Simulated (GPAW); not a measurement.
TiSe:

```
CELL_PARAMETERS angstrom
4.17836 0.00000 0.00000
0.00000 4.17836 0.00000
0.00000 0.00000 5.98442
ATOMIC_POSITIONS crystal
Se 0.00000 0.50000 0.76056
Se 0.50000 0.00000 0.23944
Ti 0.00000 0.00000 0.00000
Ti 0.50000 0.50000 0.00000
```

The cell comes from a database or a generator and needn't be the stable form of this composition.

```yaml
Program: GPAW 26.7.0
Task: relaxation of cell and atoms
Functional: PBEsol
Potentials_or_basis: PAW data sets generated in the run's folder for this functional
Cutoff: 600 eV
Basis: pw
k_mesh: 5 × 5 × 4
Occupations: fermi-dirac, width 0.05 eV
Spin: no spin polarisation
```

At the start: pressure -3.0 GPa; volume 26.12 Å³/atom.

Question: Where does the relaxation end?

Answer: Over 14 steps the energy falls by 15.4 meV/atom and the volume is 22.52 Å³/atom (-13.8 %); space group P4/nmm (No. 129, to 0.05 Å).

Step by step:
```csv
step,energy change (eV),largest force (eV/Å),pressure (GPa),volume (Å³)
1,0.0000,0.3060,-2.97,104.48
2,-0.0110,0.2106,-2.48,103.94
3,-0.0287,0.1899,-0.34,101.66
4,-0.0296,0.1763,-0.38,101.59
5,-0.0400,0.0496,-0.51,98.28
6,-0.0398,0.0238,-0.22,97.59
7,-0.0398,0.0148,0.06,97.01
8,-0.0402,0.0533,0.35,96.29
9,-0.0418,0.1247,0.91,94.54
10,-0.0452,0.1960,1.52,91.98
11,-0.0510,0.2123,1.65,90.01
12,-0.0591,0.1298,0.82,89.74
13,-0.0616,0.0296,0.12,90.09
14,-0.0615,0.0027,0.01,90.08
```

Final structure:
```yaml
crystal:
  lattice:
    - [4.11437, 0.00000, 0.00000]
    - [0.00000, 4.11437, 0.00000]
    - [0.00000, 0.00000, 5.32145]
  atoms:
    - { symbol: Se, position: [0.00000, 0.50000, 0.73142] }
    - { symbol: Se, position: [0.50000, 0.00000, 0.26858] }
    - { symbol: Ti, position: [0.00000, 0.00000, 0.00000] }
    - { symbol: Ti, position: [0.50000, 0.50000, 0.00000] }
```

Caveat: the real-space grid changes only in steps as the cell moves; this functional lacks dispersion, which binds the layers, so the pressure and a relaxed spacing across them are unreliable.

Cost: the PBEsol cell relaxation behind this (4 atoms in its input) needed 3.4 min of wall time on one thread of AMD EPYC 9R45 (Zen 5). The host was shared with other jobs, which can slow a run.
